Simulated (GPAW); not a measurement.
# GaSb (F-43m) in GPAW: a series of runs

One crystal, GaSb, is run at these levels: revPBE+D3(BJ), revPBE+D4, BLYP+D3(BJ), PBEsol, PBE; tasks: relaxation of cell and atoms, electron localisation function, single point.

Program: GPAW 26.7.0. These are calculated values, not measurements. Logs are shortened: lines on timing, memory, paths and dates and some standing lists are left out, and cuts for length are marked. The log counts tension as positive stress, the text compression.

### 1 The structure

It takes space group F-43m (No. 216, cubic). Conventional cell: a = 6.118 Å, b = 6.118 Å, c = 6.118 Å, α = 90.00°, β = 90.00°, γ = 90.00°. Around Sb (site symmetry -43m) lie 4 Ga at 2.65 Å. Ga (site symmetry -43m) is surrounded by 4 Sb at 2.65 Å.

### 2 Relaxation of cell and atoms, revPBE+D3(BJ)

File run.py:

```python
from ase.calculators.mixing import SumCalculator
from ase.filters import FrechetCellFilter
from ase.io import read, write
from ase.optimize import BFGS
from dftd3.ase import DFTD3
from gpaw import GPAW, PW

atoms = read('POSCAR')

calc = GPAW(mode=PW(600),
            xc='revPBE',
            kpts={'size': (8, 8, 8), 'gamma': True},
            occupations={'name': 'fermi-dirac', 'width': 0.05},
            nbands=18,
            convergence={'density': 1e-05, 'forces': 0.0001},
            maxiter=150,
            txt='gpaw.txt')
atoms.calc = SumCalculator([calc, DFTD3(method='revpbe', damping='d3bj')])
opt = BFGS(FrechetCellFilter(atoms), trajectory='relax.traj', logfile='-')
done = opt.run(fmax=0.02, steps=100)
calc.write('gs.gpw')
write('result.traj', atoms)
print('Converged:', done)
print('Cell:', atoms.cell.cellpar().round(4))
print('Volume:', round(atoms.get_volume(), 4))
print(atoms.get_scaled_positions().round(5))
```

File POSCAR:

```
GaSb
1.0
    0.0000000000      3.0590000000      3.0590000000
    3.0590000000      0.0000000000      3.0590000000
    3.0590000000      3.0590000000      0.0000000000
Sb Ga
1 1
Direct
    0.7500000000      0.7500000000      0.7500000000
    0.0000000000      0.0000000000      0.0000000000
```

Potentials or basis: the program's PAW data sets (release 1.2.1) made for this functional, pw.

On the command line:

```bash
$ OMP_NUM_THREADS=1 python run.py
```

gpaw.txt:

```text
__  _  _
 | _ |_)|_||  |
 |__||  | ||/\| - 26.7.0

Input parameters:
  mode=PW(ecut=600.0),
  convergence={'density': 1e-05, 'forces': 0.0001},
  kpts=MonkhorstPack(size=(8, 8, 8), gamma=True),
  maxiter=150,
  nbands=18,
  occupations=Occupations(name='fermi-dirac', width=0.05),
  xc=XC(name='revPBE')

Diagonalizing LCAO Hamiltonian
Converting LCAO to pw mode

                     Sb

       Ga

Atoms  # Å, Bohr magnetons
|   | symbol |        x |        y |        z |    initial magnetic moments |
|---|--------|----------|----------|----------|-----------------------------|
| 0 |     Sb | 4.588500 | 4.588500 | 4.588500 | ( 0.0000,  0.0000,  0.0000) |
| 1 |     Ga | 0.000000 | 0.000000 | 0.000000 | ( 0.0000,  0.0000,  0.0000) |

Unit cell  # Å
| periodic |        x |        y |        z |  lengths |    angles |
|----------|----------|----------|----------|----------|-----------|
|      yes | 0.000000 | 3.059000 | 3.059000 | 4.326079 | 60.000000 |
|      yes | 3.059000 | 0.000000 | 3.059000 | 4.326079 | 60.000000 |
|      yes | 3.059000 | 3.059000 | 0.000000 | 4.326079 | 60.000000 |

Number of symmetries: 24
Symmetry operations  # r_c * U_cc + t_c -> r_c
|    | kind |            matrix            |
|----|------|------------------------------|
|  0 |  E   |  1, 0, 0,  0, 1, 0,  0, 0, 1 |
|  1 |  σ   |  1, 0, 0,  0, 0, 1,  0, 1, 0 |
|  2 |  σ   |  1, 0,-1,  0, 1,-1,  0, 0,-1 |
|  3 |  C3  |  1, 0,-1,  0, 0,-1,  0, 1,-1 |
|  4 |  C3  |  1,-1, 0,  0,-1, 1,  0,-1, 0 |
|  5 |  σ   |  1,-1, 0,  0,-1, 0,  0,-1, 1 |
|  6 |  σ   |  0, 1, 0,  1, 0, 0,  0, 0, 1 |
|  7 |  C3  |  0, 1, 0,  0, 0, 1,  1, 0, 0 |
|  8 |  C2  |  0, 1,-1,  1, 0,-1,  0, 0,-1 |
|  9 |  S4  |  0, 1,-1,  0, 0,-1,  1, 0,-1 |
| 10 |  C3  |  0, 0, 1,  1, 0, 0,  0, 1, 0 |
| 11 |  σ   |  0, 0, 1,  0, 1, 0,  1, 0, 0 |
| 12 |  S4  |  0, 0,-1,  1, 0,-1,  0, 1,-1 |
| 13 |  C3  |  0, 0,-1,  0, 1,-1,  1, 0,-1 |
| 14 |  S4  |  0,-1, 1,  1,-1, 0,  0,-1, 0 |
| 15 |  C2  |  0,-1, 1,  0,-1, 0,  1,-1, 0 |
[... 196 lines left out ...]
Gap: 0.163 eV
Transition (v -> c):
  (s=0, k=0, n=8, [0.00, 0.00, 0.00]) -> (s=0, k=0, n=9, [0.00, 0.00, 0.00])
No difference between direct/indirect transitions

Stress tensor  # eV/Ang^3
|         x |         y |         z |
|-----------|-----------|-----------|
| -0.021887 | -0.000000 | -0.000000 |
| -0.000000 | -0.021887 | -0.000000 |
| -0.000000 | -0.000000 | -0.021887 |

Forces  # eV/Ang
|       x |       y |       z |
|---------|---------|---------|
| 0.00000 | 0.00000 | 0.00000 |  # Sb   0
| 0.00000 | 0.00000 | 0.00000 |  # Ga   1

Interpolating wave functions to new cell

                     Sb

       Ga

Atoms  # Å, Bohr magnetons
|   | symbol |        x |        y |         z |    initial magnetic moments |
|---|--------|----------|----------|-----------|-----------------------------|
| 0 |     Sb | 4.586263 | 4.586263 |  4.586263 | ( 0.0000,  0.0000,  0.0000) |
| 1 |     Ga | 0.000000 | 0.000000 | -0.000000 | ( 0.0000,  0.0000,  0.0000) |

Unit cell  # Å
| periodic |        x |        y |        z |  lengths |    angles |
|----------|----------|----------|----------|----------|-----------|
|      yes | 0.000000 | 3.057509 | 3.057509 | 4.323970 | 60.000000 |
|      yes | 3.057509 | 0.000000 | 3.057509 | 4.323970 | 60.000000 |
|      yes | 3.057509 | 3.057509 | 0.000000 | 4.323970 | 60.000000 |

Number of symmetries: 24
Symmetry operations  # r_c * U_cc + t_c -> r_c
|    | kind |            matrix            |
|----|------|------------------------------|
|  0 |  E   |  1, 0, 0,  0, 1, 0,  0, 0, 1 |
|  1 |  σ   |  1, 0, 0,  0, 0, 1,  0, 1, 0 |
|  2 |  σ   |  1, 0,-1,  0, 1,-1,  0, 0,-1 |
|  3 |  C3  |  1, 0,-1,  0, 0,-1,  0, 1,-1 |
|  4 |  C3  |  1,-1, 0,  0,-1, 1,  0,-1, 0 |
|  5 |  σ   |  1,-1, 0,  0,-1, 0,  0,-1, 1 |
|  6 |  σ   |  0, 1, 0,  1, 0, 0,  0, 0, 1 |
|  7 |  C3  |  0, 1, 0,  0, 0, 1,  1, 0, 0 |
|  8 |  C2  |  0, 1,-1,  1, 0,-1,  0, 0,-1 |
|  9 |  S4  |  0, 1,-1,  0, 0,-1,  1, 0,-1 |
| 10 |  C3  |  0, 0, 1,  1, 0, 0,  0, 1, 0 |
| 11 |  σ   |  0, 0, 1,  0, 1, 0,  1, 0, 0 |
| 12 |  S4  |  0, 0,-1,  1, 0,-1,  0, 1,-1 |
| 13 |  C3  |  0, 0,-1,  0, 1,-1,  1, 0,-1 |
| 14 |  S4  |  0,-1, 1,  1,-1, 0,  0,-1, 0 |
| 15 |  C2  |  0,-1, 1,  0,-1, 0,  1,-1, 0 |
[... 194 lines left out ...]
Gap: 0.173 eV
Transition (v -> c):
  (s=0, k=0, n=8, [0.00, 0.00, 0.00]) -> (s=0, k=0, n=9, [0.00, 0.00, 0.00])
No difference between direct/indirect transitions

Stress tensor  # eV/Ang^3
|         x |         y |         z |
|-----------|-----------|-----------|
| -0.022415 |  0.000000 | -0.000000 |
|  0.000000 | -0.022415 | -0.000000 |
| -0.000000 | -0.000000 | -0.022415 |

Forces  # eV/Ang
|        x |        y |       z |
|----------|----------|---------|
|  0.00000 |  0.00000 | 0.00000 |  # Sb   0
| -0.00000 | -0.00000 | 0.00000 |  # Ga   1

Interpolating wave functions to new cell

                     Sb

       Ga

Atoms  # Å, Bohr magnetons
|   | symbol |         x |         y |        z |    initial magnetic moments |
|---|--------|-----------|-----------|----------|-----------------------------|
| 0 |     Sb |  4.577135 |  4.577135 | 4.577135 | ( 0.0000,  0.0000,  0.0000) |
| 1 |     Ga | -0.000000 | -0.000000 | 0.000000 | ( 0.0000,  0.0000,  0.0000) |

Unit cell  # Å
| periodic |        x |        y |        z |  lengths |    angles |
|----------|----------|----------|----------|----------|-----------|
|      yes | 0.000000 | 3.051423 | 3.051423 | 4.315364 | 60.000000 |
|      yes | 3.051423 | 0.000000 | 3.051423 | 4.315364 | 60.000000 |
|      yes | 3.051423 | 3.051423 | 0.000000 | 4.315364 | 60.000000 |

Number of symmetries: 24
Symmetry operations  # r_c * U_cc + t_c -> r_c
|    | kind |            matrix            |
|----|------|------------------------------|
|  0 |  E   |  1, 0, 0,  0, 1, 0,  0, 0, 1 |
|  1 |  σ   |  1, 0, 0,  0, 0, 1,  0, 1, 0 |
|  2 |  σ   |  1, 0,-1,  0, 1,-1,  0, 0,-1 |
|  3 |  C3  |  1, 0,-1,  0, 0,-1,  0, 1,-1 |
|  4 |  C3  |  1,-1, 0,  0,-1, 1,  0,-1, 0 |
|  5 |  σ   |  1,-1, 0,  0,-1, 0,  0,-1, 1 |
|  6 |  σ   |  0, 1, 0,  1, 0, 0,  0, 0, 1 |
|  7 |  C3  |  0, 1, 0,  0, 0, 1,  1, 0, 0 |
|  8 |  C2  |  0, 1,-1,  1, 0,-1,  0, 0,-1 |
|  9 |  S4  |  0, 1,-1,  0, 0,-1,  1, 0,-1 |
| 10 |  C3  |  0, 0, 1,  1, 0, 0,  0, 1, 0 |
| 11 |  σ   |  0, 0, 1,  0, 1, 0,  1, 0, 0 |
| 12 |  S4  |  0, 0,-1,  1, 0,-1,  0, 1,-1 |
| 13 |  C3  |  0, 0,-1,  0, 1,-1,  1, 0,-1 |
| 14 |  S4  |  0,-1, 1,  1,-1, 0,  0,-1, 0 |
| 15 |  C2  |  0,-1, 1,  0,-1, 0,  1,-1, 0 |
[... 195 lines left out ...]
Gap: 0.217 eV
Transition (v -> c):
  (s=0, k=0, n=8, [0.00, 0.00, 0.00]) -> (s=0, k=0, n=9, [0.00, 0.00, 0.00])
No difference between direct/indirect transitions

Stress tensor  # eV/Ang^3
|         x |         y |         z |
|-----------|-----------|-----------|
| -0.024623 |  0.000000 | -0.000000 |
|  0.000000 | -0.024623 |  0.000000 |
| -0.000000 |  0.000000 | -0.024623 |

Forces  # eV/Ang
|        x |        y |        z |
|----------|----------|----------|
| -0.00000 | -0.00000 | -0.00000 |  # Sb   0
|  0.00000 |  0.00000 | -0.00000 |  # Ga   1

# Writing to gs.gpw (mode='')
```

Wall time 45 s (1 thread of Arm Neoverse V1, shared host); peak memory 0.23 GiB.

Results:

```
Free energy                            : -8.3118 eV
Relaxed volume                         : 28.41 Å³/atom
Relaxed cell                           : a = 4.315 Å, b = 4.315 Å, c = 4.315 Å, α = 60.00°, β = 60.00°, γ = 60.00°
Space group after relaxing (to 0.05 Å) : F-43m (No. 216)
Energy gained by relaxing              : 0.3 meV/atom
Ionic steps                            : 3
Pressure after relaxing                : 0.0 GPa
Band gap on the k mesh                 : 0.22 eV, direct
Dispersion energy per atom             : -0.632 eV
```

The path:
| step | energy change (eV) | largest force (eV/Å) | pressure (GPa) | volume (Å³) |
| --- | --- | --- | --- | --- |
| 1 | 0.0000 | 0.0000 | -0.38 | 57.25 |
| 2 | -0.0002 | 0.0000 | -0.31 | 57.17 |
| 3 | -0.0005 | 0.0000 | 0.01 | 56.82 |

Final structure:
```
CELL_PARAMETERS angstrom
0.00000 3.05142 3.05142
3.05142 0.00000 3.05142
3.05142 3.05142 0.00000
ATOMIC_POSITIONS crystal
Sb 0.75000 0.75000 0.75000
Ga 0.00000 0.00000 0.00000
```

Caveat: the real-space grid changes only in steps as the cell moves; spin-orbit coupling is left out, which moves the levels of the heavy elements.

### 3 Relaxation of cell and atoms, revPBE+D4

run.py, as its differences from that of step 2:

```diff
@@ -3,4 +3,4 @@
 from ase.io import read, write
-from ase.optimize import BFGS
-from dftd3.ase import DFTD3
+from ase.optimize import FIRE
+from dftd4.ase import DFTD4
 from gpaw import GPAW, PW
@@ -17,5 +17,5 @@
             txt='gpaw.txt')
-atoms.calc = SumCalculator([calc, DFTD3(method='revpbe', damping='d3bj')])
-opt = BFGS(FrechetCellFilter(atoms), trajectory='relax.traj', logfile='-')
-done = opt.run(fmax=0.02, steps=100)
+atoms.calc = SumCalculator([calc, DFTD4(method='revpbe')])
+opt = FIRE(FrechetCellFilter(atoms), trajectory='relax.traj', logfile='-')
+done = opt.run(fmax=0.05, steps=60)
 calc.write('gs.gpw')
```

POSCAR is that of step 2.

Potentials or basis: the program's PAW data sets (release 1.2.1) made for this functional, pw.

On the command line:

```bash
$ OMP_NUM_THREADS=1 python run.py
```

Wall time 1.8 min (1 thread of Arm Neoverse V1, shared host); peak memory 0.27 GiB.

The run converged. Its results:

```yaml
Free_energy: -8.3808 eV
Relaxed_volume: 28.38 Å³/atom
Relaxed_cell: a = 4.314 Å, b = 4.314 Å, c = 4.314 Å, α = 60.00°, β = 60.00°, γ = 60.00°
Space_group_after_relaxing_to_0.05_Å: F-43m (No. 216)
Energy_gained_by_relaxing: 0.6 meV/atom
Ionic_steps: 4
Pressure_after_relaxing: -0.2 GPa
Band_gap_on_the_k_mesh: 0.22 eV, direct
Dispersion_energy_per_atom: -0.668 eV
```

The path:
```tsv
step	energy change (eV)	largest force (eV/Å)	pressure (GPa)	volume (Å³)
1	0.0000	0.0000	-0.59	57.25
2	-0.0003	0.0000	-0.51	57.16
3	-0.0008	0.0000	-0.36	56.99
4	-0.0011	0.0000	-0.15	56.77
```

Final structure:
```xyz
2
Lattice="0.0000 3.0504 3.0504 3.0504 0.0000 3.0504 3.0504 3.0504 0.0000" Properties=species:S:1:pos:R:3 pbc="T T T"
Sb    4.5756    4.5756    4.5756
Ga    0.0000    0.0000    0.0000
```

Levels at points of the mesh, in eV from the valence-band top:
```tsv
k point	band 7	band 8	band 9	band 10	band 11	band 12
(0.00, 0.00, 0.00)	0.00	0.00	0.00	0.22	2.83	2.83
(0.50, 0.00, 0.00)	-6.34	-1.16	-1.16	0.52	3.81	3.81
(0.50, 0.50, 0.00)	-6.78	-2.58	-2.58	0.98	1.33	8.84
(0.50, 0.50, 0.50)	-6.34	-1.16	-1.16	0.52	3.81	3.81
```

Caveat: the real-space grid changes only in steps as the cell moves; spin-orbit coupling is left out, which moves the levels of the heavy elements. A k mesh can miss the band edges.

### 4 Relaxation of cell and atoms, BLYP+D3(BJ)

File run.py:

```python
from ase import Atoms
from ase.calculators.mixing import SumCalculator
from ase.filters import FrechetCellFilter
from ase.io import write
from ase.optimize import BFGS
from dftd3.ase import DFTD3
from gpaw import GPAW, PW, setup_paths

setup_paths.insert(0, '.')

atoms = Atoms(['Sb', 'Ga'],
              cell=[[0.0, 3.059, 3.059],
                    [3.059, 0.0, 3.059],
                    [3.059, 3.059, 0.0]],
              scaled_positions=[[0.75, 0.75, 0.75],
                                [0.0, 0.0, 0.0]],
              pbc=True)

calc = GPAW(mode=PW(600),
            xc='BLYP',
            kpts={'size': (8, 8, 8), 'gamma': True},
            occupations={'name': 'fermi-dirac', 'width': 0.05},
            nbands=18,
            convergence={'density': 1e-05, 'forces': 0.0001},
            eigensolver='davidson',
            maxiter=150,
            txt='gpaw.txt')
atoms.calc = SumCalculator([calc, DFTD3(method='blyp', damping='d3bj')])
opt = BFGS(FrechetCellFilter(atoms), trajectory='relax.traj', logfile='-')
done = opt.run(fmax=0.02, steps=40)
calc.write('gs.gpw')
write('result.traj', atoms)
print('Converged:', done)
print('Cell:', atoms.cell.cellpar().round(4))
print('Volume:', round(atoms.get_volume(), 4))
print(atoms.get_scaled_positions().round(5))
```

Potentials or basis: PAW data sets generated in the run's folder for this functional, pw.

On the command line:

```bash
$ gpaw-setup -f BLYP Ga Sb
$ OMP_NUM_THREADS=1 python run.py
```

gpaw.txt:

```text
__  _  _
 | _ |_)|_||  |
 |__||  | ||/\| - 26.7.0

Input parameters:
  mode=PW(ecut=600.0),
  convergence={'density': 1e-05, 'forces': 0.0001},
  eigensolver=Davidson(niter=2),
  kpts=MonkhorstPack(size=(8, 8, 8), gamma=True),
  maxiter=150,
  nbands=18,
  occupations=Occupations(name='fermi-dirac', width=0.05),
  xc=XC(name='BLYP')

Diagonalizing LCAO Hamiltonian
Converting LCAO to pw mode

                     Sb

       Ga

Atoms  # Å, Bohr magnetons
|   | symbol |        x |        y |        z |    initial magnetic moments |
|---|--------|----------|----------|----------|-----------------------------|
| 0 |     Sb | 4.588500 | 4.588500 | 4.588500 | ( 0.0000,  0.0000,  0.0000) |
| 1 |     Ga | 0.000000 | 0.000000 | 0.000000 | ( 0.0000,  0.0000,  0.0000) |

Unit cell  # Å
| periodic |        x |        y |        z |  lengths |    angles |
|----------|----------|----------|----------|----------|-----------|
|      yes | 0.000000 | 3.059000 | 3.059000 | 4.326079 | 60.000000 |
|      yes | 3.059000 | 0.000000 | 3.059000 | 4.326079 | 60.000000 |
|      yes | 3.059000 | 3.059000 | 0.000000 | 4.326079 | 60.000000 |

Number of symmetries: 24
Symmetry operations  # r_c * U_cc + t_c -> r_c
|    | kind |            matrix            |
|----|------|------------------------------|
|  0 |  E   |  1, 0, 0,  0, 1, 0,  0, 0, 1 |
[... 472 lines left out ...]
|----------|----------|----------|
|  0.00000 |  0.00000 |  0.00000 |  # Sb   0
| -0.00000 | -0.00000 | -0.00000 |  # Ga   1

Interpolating wave functions to new cell

                     Sb

       Ga

Atoms  # Å, Bohr magnetons
|   | symbol |         x |         y |         z |    initial magnetic moments |
|---|--------|-----------|-----------|-----------|-----------------------------|
| 0 |     Sb |  4.594799 |  4.594799 |  4.594799 | ( 0.0000,  0.0000,  0.0000) |
| 1 |     Ga | -0.000000 | -0.000000 | -0.000000 | ( 0.0000,  0.0000,  0.0000) |

Unit cell  # Å
| periodic |         x |         y |        z |  lengths |    angles |
|----------|-----------|-----------|----------|----------|-----------|
|      yes | -0.000000 |  3.063199 | 3.063199 | 4.332018 | 60.000000 |
|      yes |  3.063199 | -0.000000 | 3.063199 | 4.332018 | 60.000000 |
|      yes |  3.063199 |  3.063199 | 0.000000 | 4.332018 | 60.000000 |

Number of symmetries: 24
Symmetry operations  # r_c * U_cc + t_c -> r_c
|    | kind |            matrix            |
|----|------|------------------------------|
|  0 |  E   |  1, 0, 0,  0, 1, 0,  0, 0, 1 |
|  1 |  σ   |  1, 0, 0,  0, 0, 1,  0, 1, 0 |
|  2 |  σ   |  1, 0,-1,  0, 1,-1,  0, 0,-1 |
|  3 |  C3  |  1, 0,-1,  0, 0,-1,  0, 1,-1 |
|  4 |  C3  |  1,-1, 0,  0,-1, 1,  0,-1, 0 |
|  5 |  σ   |  1,-1, 0,  0,-1, 0,  0,-1, 1 |
|  6 |  σ   |  0, 1, 0,  1, 0, 0,  0, 0, 1 |
|  7 |  C3  |  0, 1, 0,  0, 0, 1,  1, 0, 0 |
|  8 |  C2  |  0, 1,-1,  1, 0,-1,  0, 0,-1 |
[... 149 lines left out ...]
SCF iterations
|iter     | |      energy | eigst |  dens |force |
|---------|-|-------------|-------|-------|------|
|iter:   1| |   -6.311117 |       |       |      |
|iter:   2| |   -6.311077 | -4.40 | -2.82 |      |
|iter:   3| |   -6.310873c| -4.27 | -2.85 |      |
|iter:   4| |   -6.310779c| -5.25 | -3.41 |      |
|iter:   5| |   -6.310777c| -6.01 | -3.69 |      |
|iter:   6| |   -6.310777c| -6.99 | -4.39 |      |
|iter:   7| |   -6.310777c| -7.75c| -4.82 |      |
|iter:   8| |   -6.310777c| -8.97c| -5.72c|      |
|iter:   9| |   -6.310777c| -9.44c| -6.16c|-15.89c|

Converged in 9 steps
Energy contributions relative to reference atoms: (reference = -229194.283975)
[... 48 lines left out ...]
Forces  # eV/Ang
|        x |        y |        z |
|----------|----------|----------|
| -0.00000 |  0.00000 | -0.00000 |  # Sb   0
| -0.00000 | -0.00000 | -0.00000 |  # Ga   1

# Writing to gs.gpw (mode='')
```

Run time: 43 s. Hardware: 1 thread of Arm Neoverse V1, shared host; peak memory 0.21 GiB.

Results:

* Free energy: -7.8611 eV
* Relaxed volume: 28.74 Å³/atom
* Relaxed cell: a = 4.332 Å, b = 4.332 Å, c = 4.332 Å, α = 60.00°, β = 60.00°, γ = 60.00°
* Space group after relaxing (to 0.05 Å): F-43m (No. 216)
* Energy gained by relaxing: 0.1 meV/atom
* Ionic steps: 3
* Pressure after relaxing: 0.0 GPa
* Band gap on the k mesh: none (metal or under the smearing width)
* Dispersion energy per atom: -0.775 eV

Step by step:
| step | energy change (eV) | largest force (eV/Å) | pressure (GPa) | volume (Å³) |
| --- | --- | --- | --- | --- |
| 1 | 0.0000 | 0.0000 | 0.21 | 57.25 |
| 2 | -0.0001 | 0.0000 | 0.17 | 57.29 |
| 3 | -0.0002 | 0.0000 | 0.00 | 57.49 |

Final structure:
```xyz
2
Lattice="0.0000 3.0632 3.0632 3.0632 0.0000 3.0632 3.0632 3.0632 0.0000" Properties=species:S:1:pos:R:3 pbc="T T T"
Sb    4.5948    4.5948    4.5948
Ga    0.0000    0.0000    0.0000
```

Caveat: the real-space grid changes only in steps as the cell moves; pairwise dispersion overbinds metals, which lowers pressure and volume; this crystal is a semiconductor, whose small gap the functional closes, so the metal is an error of the method. Zero-point motion and thermal expansion aren't in these numbers.

(Continued in part 2 of 2.)
